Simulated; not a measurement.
# CrBr2 (C2/m): single point with PBE

Aim: the single point of CrBr2 with PBE.

Everything below comes from runs of the program. Logs are shortened: lines on timing, memory, paths and dates and some standing lists are left out, and cuts for length are marked.

**1. The crystal as given**

Symmetry: C2/m, No. 12, monoclinic system. The conventional cell has a = 7.489 Å, b = 3.662 Å, c = 6.507 Å, α = 90.00°, β = 96.41°, γ = 90.00°. Br (site symmetry m) has 2 Cr at 2.55 Å as nearest neighbours. Around Cr (site symmetry 2/m) lie 4 Br at 2.55 Å.

The cell is a database's computed one.

**2. Single point, PBE, collinear spin, ferromagnetic start**

File input.yaml:

```yaml
crystal:
  lattice:
    - [3.744669, -1.831055, 0.0]
    - [3.744669, 1.831055, 0.0]
    - [-0.726847, 0.0, 6.465946]
  atoms:
    - { symbol: Br, position: [0.354226, 0.354226, 0.766772] }
    - { symbol: Br, position: [0.645774, 0.645774, 0.233228] }
    - { symbol: Cr, position: [0.0, 0.0, 0.0], spin: 4.5 }
hamiltonian:
  xc: pbe
  pseudopotentials: { kind: paw }
magnetization:
  spin_polarized: true
kpoints:
  mp_grid: { grid: [8, 8, 4] }
scf:
  occupations: { method: fermi_dirac, width: 0.05 }
output:
  forces: true
  stress: true
  eigenvalues: true
  write_density: true
  write_potential: true
  elf: true
  volumetric_format: npy
```

Potentials or basis: built-in PAW.

Run with:

```sh
$ dft run input.yaml --threads 2 --pin off --max-ram 5120MiB --backend cpu --events-out ev --progress --plain --runs-dir out
```

What it wrote:

```text
Warning: RAYON_NUM_THREADS=2 ignored (pool sized by the plan → 2); use --threads N
Engine: dft, aarch64-unknown-linux-gnu
Pseudopotentials: kind: paw
Pseudopotential: Br, paw, valence charge 7, recommended cutoff 420 eV (normal), Br.paw
Pseudopotential: Cr, paw, valence charge 14, recommended cutoff 420 eV (normal), Cr.paw
Functional definition: PBE
  parameter kappa = 0.804
  parameter beta = 0.06672455060314922
  exchange = pbe_x(kappa = kappa, mu = beta*pi^2/3)
  correlation = pbe_c(beta = beta)
Crystal: 3 atoms, lattice volume = 88.670 Å³
Basis set: ecut = 420 eV, 1723 PW (Γ), exchange–correlation on 60×60×90 points (8 copies of the dense FFT grid, shifted against one another)
Bands: 21, of which v1, the nominal top of the filled ones, is band 14 counted from 1 (13 counted from 0)
Symmetry: 4 space group operations
Space group: C2/m (ITA 12), of the structure as read, at distance tolerance 4.5e-5 Å
Magnetic group: BNS 12.58 (UNI 65), of the structure as read, at distance tolerance 4.5e-5 Å
k-points: 78 of 256
Non-local potential: Br, projectors of the file, l = 0: 2, l = 1: 2, l = 2: 2
Non-local potential: Cr, projectors of the file, l = 0: 3, l = 1: 2, l = 2: 3, l = 3: 1
PAW form: soft (Blöchl's): semilocal exchange-correlation on the pseudo side does not see the compensation charge
PAW one-centre angular grid: Br, 110 points (default); XC on 64 Gauss nodes
PAW one-centre angular grid: Cr, 590 points (default); XC on 64 Gauss nodes
Initial density: superposition of atomic densities (chi_scale 0.1, normalization cell, long waves kept (reshape's long-wave potential 0.18 eV rms))
Starting moments: Σ|m| = 4.5 μB on 1 of 3 sites
Initial wavefunctions: pseudopotential atomic-orbital guess
Functional: x = pbe(κ = 0.804, μ = 0.2195149727645171), c = pbe(β = 0.06672455060314922)
SCF iter   1: F=—  HF=-8947.529310 eV  |F-HF|=—  |Δ(HF+E_count)|=         —  Δρ=4.69e-2 (↑4.69e-2 ↓2.71e-2)  dr2=7.93e0  dr2_m=2.22e-1  M=4.000 μB ∫|m|=4.414 μB  β_m=0.30  ethr=3.10e-3  ⟨swp⟩=6.3  Hψ=16560  notcnv=0
Mixer restart at iter 1: flushing history
preconditioner: auto → Resta (q_TF=auto, 2.251 Å⁻¹)  ε∞=4.5  [insulator: Δε(μ)=0.325 eV  Ē_g=9.474 eV  σ=0.050 eV  W_gap=0.92  n_scr=22 (ndim 8)  ℏωp=17.6 eV  f_vac=0.077  D(μ)=0.05/eV (n_scr^D=0)  ε∞_Penn≈4.5]
spin=Collinear: Resta preconditioning applied to the charge; magnetization (m = ρ↑ − ρ↓) channel mixes plain (no charge-response kernel on spin).
SCF iter   2: F=—  HF=-8946.155120 eV  |F-HF|=—  |Δ(HF+E_count)|=    1.37e0  Δρ=1.82e-2 (↑1.82e-2 ↓1.23e-2)  dr2=1.21e0  dr2_m=9.08e-2  M=4.000 μB ∫|m|=4.288 μB  β_m=0.36  ethr=3.10e-3  ⟨swp⟩=3.0  Hψ=8032  notcnv=0  defer=278
SCF iter   3: F=—  HF=-8945.939046 eV  |F-HF|=—  |Δ(HF+E_count)|=   2.16e-1  Δρ=1.24e-2 (↑1.24e-2 ↓5.77e-3)  dr2=2.13e-1  dr2_m=4.08e-2  M=4.000 μB ∫|m|=4.237 μB  β_m=0.58  ethr=3.10e-3  ⟨swp⟩=2.1  Hψ=4703  notcnv=0  defer=278
SCF iter   4: F=—  HF=-8946.009333 eV  |F-HF|=—  |Δ(HF+E_count)|=   7.03e-2  Δρ=4.27e-3 (↑4.27e-3 ↓1.79e-3)  dr2=3.49e-2  dr2_m=1.86e-3  M=4.000 μB ∫|m|=4.200 μB  β_m=0.79  ethr=7.61e-4  ⟨swp⟩=2.5  Hψ=5619  notcnv=0  defer=278
SCF iter   5: F=—  HF=-8946.019781 eV  |F-HF|=—  |Δ(HF+E_count)|=   1.04e-2  Δρ=1.17e-3 (↑1.17e-3 ↓3.66e-4)  dr2=1.90e-3  dr2_m=2.42e-4  M=4.000 μB ∫|m|=4.202 μB  β_m=0.90  ethr=1.25e-4  ⟨swp⟩=2.3  Hψ=5712  notcnv=0  defer=278
SCF iter   6: F=—  HF=-8946.020211 eV  |F-HF|=—  |Δ(HF+E_count)|=   4.31e-4  Δρ=3.55e-4 (↑3.55e-4 ↓1.95e-4)  dr2=3.18e-4  dr2_m=7.36e-6  M=4.000 μB ∫|m|=4.199 μB  β_m=0.95  ethr=6.79e-6  ⟨swp⟩=2.5  Hψ=5892  notcnv=0  defer=278
SCF iter   7: F=—  HF=-8946.020280 eV  |F-HF|=—  |Δ(HF+E_count)|=   6.90e-5  Δρ=3.75e-5 (↑3.64e-5 ↓3.75e-5)  dr2=1.22e-5  dr2_m=2.63e-7  M=4.000 μB ∫|m|=4.197 μB  β_m=0.97  ethr=1.14e-6  ⟨swp⟩=2.3  Hψ=4881  notcnv=0  defer=278
SCF iter   8: F=—  HF=-8946.020298 eV  |F-HF|=—  |Δ(HF+E_count)|=   1.76e-5  Δρ=1.34e-5 (↑1.34e-5 ↓1.29e-5)  dr2=7.68e-7  dr2_m=4.90e-9  M=4.000 μB ∫|m|=4.197 μB  β_m=0.99  ethr=4.37e-8  ⟨swp⟩=2.0  Hψ=4524  notcnv=0  defer=278
SCF iter   9: F=—  HF=-8946.020299 eV  |F-HF|=—  |Δ(HF+E_count)|=   8.53e-7  Δρ=3.50e-6 (↑2.03e-6 ↓3.50e-6)  dr2=3.46e-8  dr2_m=1.76e-9  M=4.000 μB ∫|m|=4.197 μB  β_m=0.99  ethr=2.74e-9  ⟨swp⟩=2.1  Hψ=4538  notcnv=0  defer=278
SCF iter  10: F=-8946.020299 eV  HF=-8946.020299 eV  |F-HF|=4.25e-9  |Δ(HF+E_count)|=   8.23e-8  Δρ=2.53e-6 (↑2.53e-6 ↓8.31e-7)  dr2=1.15e-8  dr2_m=7.49e-10  M=4.000 μB ∫|m|=4.197 μB  ethr=1.23e-10  ⟨swp⟩=10.3  Hψ=22710  notcnv=0
SCF 1 converged in 10 iterations: F = -8946.020299 eV  dr2 = 1.15e-8
SCF converged after 10 iterations
Magnetization: 4.0000 μB (16.0000 up, 12.0000 down)
Absolute magnetization: 4.1937 μB (∫|ρ↑−ρ↓|, with the PAW one-centre terms)
Spin contamination: 0.0348 ħ² per cell (⟨S²⟩ above its minimum at these occupations)
Per-site moments (μB) at R_I (Å): [(-0.015204006910058488, 1.0498472339457958), (-0.015204006910058625, 1.049847233945796), (3.5060166038974536, 1.0498472339457958)]
Free energy (F): -8946.020299 eV
Harris-Foulkes:  -8946.020299 eV  (|F-HF|=4.25e-9)
Internal energy: -8946.020056 eV  (E = F + TS)
E sigma→0 (E₀):  -8946.020178 eV
Entropy (-TS):   -0.000242 eV (-0.081 meV/atom)
Fermi energy:    4.940477 eV
--- Per-component energies (eV) ---
  E_band       = -373.579214
  E_kinetic    = 606.807959
  E_local      = -3157.877381  (includes V_loc(G=0)·N_el)
  E_nonlocal   = 226.694811
  E_hartree    = 1300.935773
  E_xc         = -665.284346
  E_vxc        = -380.676157  (∫ρ·V_xc dr)
  E_paw        = -5693.960909  (= ΣΔE_a)
  E_vpaw       = -270.406958  (= ΣTr[D̂ρ^β])
  E_aug_tail   = 0.000352  (compensation charges beyond the density's cutoff)
  E_ewald      = -1563.336315
  E_smearing   = -0.000242  (= −TS)
  E_closure    = 0.000000  (closes the sum)
  Σ components = -8946.020299   (vs F -8946.020299, Δ=0.00e0)
--- Forces (eV/Å), atoms counted from 1 ---
  atom   1  Br     0.04310647     0.00000000     0.12935063
  atom   2  Br    -0.04310647     0.00000000    -0.12935063
  atom   3  Cr     0.00000000     0.00000000     0.00000000
  max |Σ_I F_I| component: 2.78e-17 eV/Å
--- Stress (GPa, compression-positive) ---
       -0.062610       0.000000      -0.209912
        0.000000      -0.476905       0.000000
       -0.209913       0.000000      -0.124781
  P = ⅓ Tr σ = -0.2214 GPa (-2.214 kbar)
--- Band table (eV; the first three rows and the last of 156) ---
  k-point 0 ↑: bands = ["-67.9427", "-39.4331", "-39.4310", "-39.1254", "-11.1859", "-10.6022", "-0.8014", "0.8475", "0.9856", "2.2788", "2.2870", "2.3662", "3.1247", "3.6007", "3.7313", "4.5402", "5.7135", "7.2699", "8.4570", "11.1507", "13.0840"]
  k-point 1 ↑: bands = ["-67.9427", "-39.4331", "-39.4310", "-39.1254", "-11.1475", "-10.6502", "-0.5856", "0.8607", "1.0005", "1.8811", "2.2489", "2.2564", "3.1617", "3.6001", "3.7370", "4.5779", "5.7528", "7.8188", "8.5245", "11.0498", "12.6065"]
  k-point 2 ↑: bands = ["-67.9427", "-39.4331", "-39.4310", "-39.1254", "-11.1002", "-10.7070", "-0.2909", "0.8745", "1.0229", "1.3698", "2.2170", "2.2256", "3.1767", "3.5995", "3.7406", "4.6091", "5.7922", "8.4867", "8.5839", "10.7843", "12.1742"]
  k-point 77 ↓: bands = ["-64.2122", "-35.9883", "-35.9830", "-34.9689", "-10.8467", "-10.6133", "-0.5761", "0.0783", "1.3276", "1.5657", "1.9268", "1.9847", "6.1410", "7.2235", "7.5100", "7.5755", "7.9042", "9.3495", "9.5997", "11.4374", "13.2707"]
```

Wall time 9.5 s (2 threads of Arm Neoverse V2, shared host); peak memory 0.51 GiB.

Results:

| Quantity | Value |
| --- | --- |
| Free energy | -8946.0203 eV |
| Pressure | -0.2 GPa |
| Largest force | 0.136 eV/Å |
| Band gap on the k mesh | 0.51 eV, indirect (least direct gap 0.71 eV) |
| Net moment | 4.00 μB per cell |
| Absolute moment | 4.19 μB per cell |
| Site moments | Br -0.02; Cr +3.51 μB |

Forces on the atoms (eV/Å):
```
Br   0.043  0.000  0.129
Br  -0.043  0.000 -0.129
Cr   0.000  0.000  0.000
```

Stress tensor (GPa, compression positive):
```
-0.06  0.00 -0.21
 0.00 -0.48  0.00
-0.21  0.00 -0.12
```

Caveat: this functional lacks dispersion, which binds the layers, so the pressure and a relaxed spacing across them are unreliable.
